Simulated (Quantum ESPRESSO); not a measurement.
# SiO2 (P4_2/mnm) in Quantum ESPRESSO: settings compared, part 2 of 2

Quantum ESPRESSO 7.5. The steps go on from the part before.

## (7) Single point, PBE, 8.37 Å³/atom

File pw.in:

```
&CONTROL
  calculation = 'scf'
  prefix = 'pwscf'
  outdir = './tmp'
  pseudo_dir = './pseudo'
  tstress = .true.
  disk_io = 'nowf'
/
&SYSTEM
  ibrav = 0
  nat = 6
  ntyp = 2
  ecutwfc = 55
  ecutrho = 440
  nbnd = 24
  occupations = 'smearing'
  smearing = 'fd'
  degauss = 0.00367493
/
&ELECTRONS
  conv_thr = 1.2d-09
  electron_maxstep = 120
  mixing_beta = 0.5
/
ATOMIC_SPECIES
Si    28.0850 Si.pbe-n-rrkjus_psl.1.0.0.UPF
O     15.9990 O.pbe-n-kjpaw_psl.0.1.UPF
CELL_PARAMETERS angstrom
   4.2888749803    0.0000000000    0.0000000000
   0.0000000000    4.2888749803    0.0000000000
   0.0000000000    0.0000000000    2.7289397884
ATOMIC_POSITIONS crystal
Si     0.0000000000    0.0000000000    0.0000000000
Si     0.5000000000    0.5000000000    0.5000000000
O      0.8068390000    0.1931610000    0.5000000000
O      0.3068390000    0.3068390000    0.0000000000
O      0.1931610000    0.8068390000    0.5000000000
O      0.6931610000    0.6931610000    0.0000000000
K_POINTS automatic
6 6 10 0 0 0
```

Run with:

```console
OMP_NUM_THREADS=1 mpirun -n 2 pw.x -nk 2 -in pw.in > pw.out
```

The run converged. Its results:

```
Free energy            : -2586.0254 eV
Pressure               : -10.7 GPa
Band gap on the k mesh : 4.38 eV, direct
```

## (8) Single point, PBE, 8.53 Å³/atom

pw.in: that of step 7 with these lines changed.

```diff
@@ -28,5 +28,5 @@
 CELL_PARAMETERS angstrom
-   4.2888749803    0.0000000000    0.0000000000
-   0.0000000000    4.2888749803    0.0000000000
-   0.0000000000    0.0000000000    2.7289397884
+   4.3161933919    0.0000000000    0.0000000000
+   0.0000000000    4.3161933919    0.0000000000
+   0.0000000000    0.0000000000    2.7463220391
 ATOMIC_POSITIONS crystal
```

Run with:

```console
OMP_NUM_THREADS=1 mpirun -n 2 pw.x -nk 2 -in pw.in > pw.out
```

The run converged. Its results:

```yaml
Free_energy: -2585.9485 eV
Pressure: -15.3 GPa
Band_gap_on_the_k_mesh: 4.07 eV, direct
```

## (9) Equation of state, PBE

Potentials or basis: SSSP 1.3 efficiency PBE.

This step only gathers the single runs of the series.

Results:

| Quantity | Value |
| --- | --- |
| Equilibrium volume | 8.06 Å³/atom |
| Bulk modulus at fixed shape and positions | 299 GPa |
| Pressure derivative of the bulk modulus | 4.2 |

Energy against volume, from the lowest point:
```csv
volume (Å³/atom),energy (meV/atom)
7.562,31.75
7.723,13.94
7.884,3.61
8.044,0.00
8.205,2.45
8.366,10.35
8.527,23.16
```

Caveat: the cell was scaled at fixed shape and fractional positions, which overstates the stiffness of a crystal with free parameters, most of all of layers and chains.

## (10) Single point, PBEsol

File pw.in:

```
&CONTROL
  calculation = 'scf'
  prefix = 'pwscf'
  outdir = './tmp'
  pseudo_dir = './pseudo'
  tprnfor = .true.
  tstress = .true.
  disk_io = 'low'
/
&SYSTEM
  ibrav = 0
  celldm(1) = 8
  nat = 6
  ntyp = 2
  ecutwfc = 45
  ecutrho = 360
  nbnd = 24
  occupations = 'smearing'
  smearing = 'fd'
  degauss = 0.00367493
/
&ELECTRONS
  conv_thr = 1.2d-09
  electron_maxstep = 120
  mixing_beta = 0.5
/
ATOMIC_SPECIES
Si    28.0850 si_pbesol_v1.uspp.F.UPF
O     15.9990 o_pbesol_v1.2.uspp.F.UPF
CELL_PARAMETERS alat
  0.9999412561570   0.0000000000000   0.0000000000000
  0.0000000000000   0.9999412561570   0.0000000000000
  0.0000000000000   0.0000000000000   0.6362459835061
ATOMIC_POSITIONS crystal
Si     0.0000000000    0.0000000000    0.0000000000
Si     0.5000000000    0.5000000000    0.5000000000
O      0.8068390000    0.1931610000    0.5000000000
O      0.3068390000    0.3068390000    0.0000000000
O      0.1931610000    0.8068390000    0.5000000000
O      0.6931610000    0.6931610000    0.0000000000
K_POINTS automatic
6 6 10 0 0 0
```

File pp_density.in:

```
&INPUTPP
  prefix = 'pwscf'
  outdir = './tmp'
  filplot = 'density.dat'
  plot_num = 0
/
&PLOT
  nfile = 1
  filepp(1) = 'density.dat'
  iflag = 3
  output_format = 6
  fileout = 'density.cube'
/
```

File pp_potential.in:

```
&INPUTPP
  prefix = 'pwscf'
  outdir = './tmp'
  filplot = 'potential.dat'
  plot_num = 11
/
&PLOT
  nfile = 1
  filepp(1) = 'potential.dat'
  iflag = 3
  output_format = 6
  fileout = 'potential.cube'
/
```

Potentials or basis: GBRV 1.5 PBEsol.

Run with:

```console
OMP_NUM_THREADS=1 mpirun -n 2 pw.x -nk 2 -in pw.in > pw.out
OMP_NUM_THREADS=1 mpirun -n 1 pp.x -in pp_density.in > pp_density.out
OMP_NUM_THREADS=1 mpirun -n 1 pp.x -in pp_potential.in > pp_potential.out
```

Results (log left out):

| Item | Value |
| --- | --- |
| Free energy | -2022.7660 eV |
| Pressure | -6.4 GPa |
| Largest force | 0.028 eV/Å |
| Band gap on the k mesh | 5.02 eV, direct |

Forces in eV/Å, atoms in the order of the input:
```
Si   0.000  0.000  0.000
Si   0.000  0.000  0.000
O    0.020 -0.020  0.000
O    0.020  0.020  0.000
O   -0.020  0.020  0.000
O   -0.020 -0.020  0.000
```

Stress tensor (GPa, compression positive):
```
-6.15  0.00  0.00
 0.00 -6.15  0.00
 0.00  0.00 -6.87
```

Levels at points of the mesh, in eV from the valence-band top:
```csv
k point,band 12,band 13,band 14,band 15,band 16,band 17,band 18,band 19,band 20,band 21
"(0.00, 0.00, 0.00)",-3.05,-2.51,-0.86,-0.86,0.00,5.02,6.44,8.15,8.15,10.82
"(0.00, 0.00, -0.50)",-4.50,-2.94,-2.94,-2.60,-2.60,8.59,8.59,12.14,12.14,12.16
"(0.00, -0.50, 0.00)",-3.75,-2.63,-2.63,-1.06,-1.06,7.24,7.24,8.73,8.73,10.65
"(0.00, -0.50, -0.50)",-3.85,-2.23,-2.23,-1.70,-1.70,8.36,8.36,9.37,9.37,11.90
"(-0.50, -0.50, 0.00)",-3.17,-2.58,-2.58,-2.20,-2.20,6.95,6.95,9.65,9.65,12.59
"(-0.50, -0.50, -0.50)",-4.37,-1.75,-1.75,-1.49,-1.49,6.76,6.76,10.54,10.54,11.42
```

## (11) Single point, PBEsol, 7.56 Å³/atom

pw.in: that of step 10 with these lines changed.

```diff
@@ -5,5 +5,4 @@
   pseudo_dir = './pseudo'
-  tprnfor = .true.
   tstress = .true.
-  disk_io = 'low'
+  disk_io = 'nowf'
 /
@@ -11,3 +10,2 @@
   ibrav = 0
-  celldm(1) = 8
   nat = 6
@@ -29,6 +27,6 @@
 O     15.9990 o_pbesol_v1.2.uspp.F.UPF
-CELL_PARAMETERS alat
-  0.9999412561570   0.0000000000000   0.0000000000000
-  0.0000000000000   0.9999412561570   0.0000000000000
-  0.0000000000000   0.0000000000000   0.6362459835061
+CELL_PARAMETERS angstrom
+   4.1467535482    0.0000000000    0.0000000000
+   0.0000000000    4.1467535482    0.0000000000
+   0.0000000000    0.0000000000    2.6385102859
 ATOMIC_POSITIONS crystal
```

Run with:

```console
OMP_NUM_THREADS=1 mpirun -n 2 pw.x -nk 2 -in pw.in > pw.out
```

It converged, with:

```
Free energy            : -2022.7023 eV
Pressure               : 14.1 GPa
Band gap on the k mesh : 6.12 eV, direct
```

## (12) Single point, PBEsol, 7.72 Å³/atom

pw.in: that of step 11 with these lines changed.

```diff
@@ -28,5 +28,5 @@
 CELL_PARAMETERS angstrom
-   4.1467535482    0.0000000000    0.0000000000
-   0.0000000000    4.1467535482    0.0000000000
-   0.0000000000    0.0000000000    2.6385102859
+   4.1759570002    0.0000000000    0.0000000000
+   0.0000000000    4.1759570002    0.0000000000
+   0.0000000000    0.0000000000    2.6570919565
 ATOMIC_POSITIONS crystal
```

Potentials or basis: GBRV 1.5 PBEsol.

Run with:

```console
OMP_NUM_THREADS=1 mpirun -n 2 pw.x -nk 2 -in pw.in > pw.out
```

The run converged. Its results:

- Free energy: -2022.7655 eV
- Pressure: 6.5 GPa
- Band gap on the k mesh: 5.74 eV, direct

## (13) Single point, PBEsol, 7.88 Å³/atom

pw.in: that of step 12 with these lines changed.

```diff
@@ -28,5 +28,5 @@
 CELL_PARAMETERS angstrom
-   4.1759570002    0.0000000000    0.0000000000
-   0.0000000000    4.1759570002    0.0000000000
-   0.0000000000    0.0000000000    2.6570919565
+   4.2047576137    0.0000000000    0.0000000000
+   0.0000000000    4.2047576137    0.0000000000
+   0.0000000000    0.0000000000    2.6754173077
 ATOMIC_POSITIONS crystal
```

Run with:

```console
OMP_NUM_THREADS=1 mpirun -n 2 pw.x -nk 2 -in pw.in > pw.out
```

It converged, with:

```yaml
Free_energy: -2022.7851 eV
Pressure: -0.3 GPa
Band_gap_on_the_k_mesh: 5.37 eV, direct
```

## (14) Single point, PBEsol, 8.04 Å³/atom

pw.in: that of step 13 with these lines changed.

```diff
@@ -28,5 +28,5 @@
 CELL_PARAMETERS angstrom
-   4.2047576137    0.0000000000    0.0000000000
-   0.0000000000    4.2047576137    0.0000000000
-   0.0000000000    0.0000000000    2.6754173077
+   4.2331690000    0.0000000000    0.0000000000
+   0.0000000000    4.2331690000    0.0000000000
+   0.0000000000    0.0000000000    2.6934950000
 ATOMIC_POSITIONS crystal
```

Run with:

```console
OMP_NUM_THREADS=1 mpirun -n 2 pw.x -nk 2 -in pw.in > pw.out
```

Results (log left out):

```
Free energy            : -2022.7660 eV
Pressure               : -6.4 GPa
Band gap on the k mesh : 5.02 eV, direct
```

## (15) Single point, PBEsol, 8.21 Å³/atom

pw.in: that of step 14 with these lines changed.

```diff
@@ -28,5 +28,5 @@
 CELL_PARAMETERS angstrom
-   4.2331690000    0.0000000000    0.0000000000
-   0.0000000000    4.2331690000    0.0000000000
-   0.0000000000    0.0000000000    2.6934950000
+   4.2612040488    0.0000000000    0.0000000000
+   0.0000000000    4.2612040488    0.0000000000
+   0.0000000000    0.0000000000    2.7113332351
 ATOMIC_POSITIONS crystal
```

Potentials or basis: GBRV 1.5 PBEsol.

Run with:

```console
OMP_NUM_THREADS=1 mpirun -n 2 pw.x -nk 2 -in pw.in > pw.out
```

It converged, with:

- Free energy: -2022.7117 eV
- Pressure: -11.9 GPa
- Band gap on the k mesh: 4.69 eV, direct

## (16) Single point, PBEsol, 8.37 Å³/atom

pw.in: that of step 15 with these lines changed.

```diff
@@ -28,5 +28,5 @@
 CELL_PARAMETERS angstrom
-   4.2612040488    0.0000000000    0.0000000000
-   0.0000000000    4.2612040488    0.0000000000
-   0.0000000000    0.0000000000    2.7113332351
+   4.2888749803    0.0000000000    0.0000000000
+   0.0000000000    4.2888749803    0.0000000000
+   0.0000000000    0.0000000000    2.7289397884
 ATOMIC_POSITIONS crystal
```

Run with:

```console
OMP_NUM_THREADS=1 mpirun -n 2 pw.x -nk 2 -in pw.in > pw.out
```

It converged, with:

```yaml
Free_energy: -2022.6260 eV
Pressure: -16.8 GPa
Band_gap_on_the_k_mesh: 4.36 eV, direct
```

## (17) Single point, PBEsol, 8.53 Å³/atom

pw.in: that of step 16 with these lines changed.

```diff
@@ -28,5 +28,5 @@
 CELL_PARAMETERS angstrom
-   4.2888749803    0.0000000000    0.0000000000
-   0.0000000000    4.2888749803    0.0000000000
-   0.0000000000    0.0000000000    2.7289397884
+   4.3161933919    0.0000000000    0.0000000000
+   0.0000000000    4.3161933919    0.0000000000
+   0.0000000000    0.0000000000    2.7463220391
 ATOMIC_POSITIONS crystal
```

Run with:

```console
OMP_NUM_THREADS=1 mpirun -n 2 pw.x -nk 2 -in pw.in > pw.out
```

It converged, with:

```
Free energy            : -2022.5120 eV
Pressure               : -21.3 GPa
Band gap on the k mesh : 4.05 eV, direct
```

## (18) Equation of state, PBEsol

Potentials or basis: GBRV 1.5 PBEsol.

No new run: the results of the series are fitted here.

Results:

```yaml
Equilibrium_volume: 7.88 Å³/atom
Bulk_modulus_at_fixed_shape_and_positions: 317 GPa
Pressure_derivative_of_the_bulk_modulus: 4.2
```

Energy against volume, from the lowest point:
| volume (Å³/atom) | energy (meV/atom) |
| --- | --- |
| 7.562 | 13.80 |
| 7.723 | 3.28 |
| 7.884 | 0.00 |
| 8.044 | 3.19 |
| 8.205 | 12.24 |
| 8.366 | 26.53 |
| 8.527 | 45.53 |

Caveat: the cell was scaled at fixed shape and fractional positions, which overstates the stiffness of a crystal with free parameters, most of all of layers and chains.

## (19) The runs side by side

```tsv
task	level	potentials or basis	cutoff (eV)	V0 of scaled cells (Å³/atom)	B0 (GPa)
equation of state	PBE	SSSP 1.3 efficiency PBE	748	8.06	299
single point	PBEsol	GBRV 1.5 PBEsol	612	-	-
equation of state	PBEsol	GBRV 1.5 PBEsol	612	7.88	317
```

Alike in all rows: no spin polarisation; cell as given; k mesh 6 × 6 × 10; smearing fermi-dirac 0.05 eV.

Caveats: the cell was scaled at fixed shape and fractional positions, which overstates the stiffness of a crystal with free parameters, most of all of layers and chains (some runs).

Absolute energies hang on the potentials; compare differences alone.
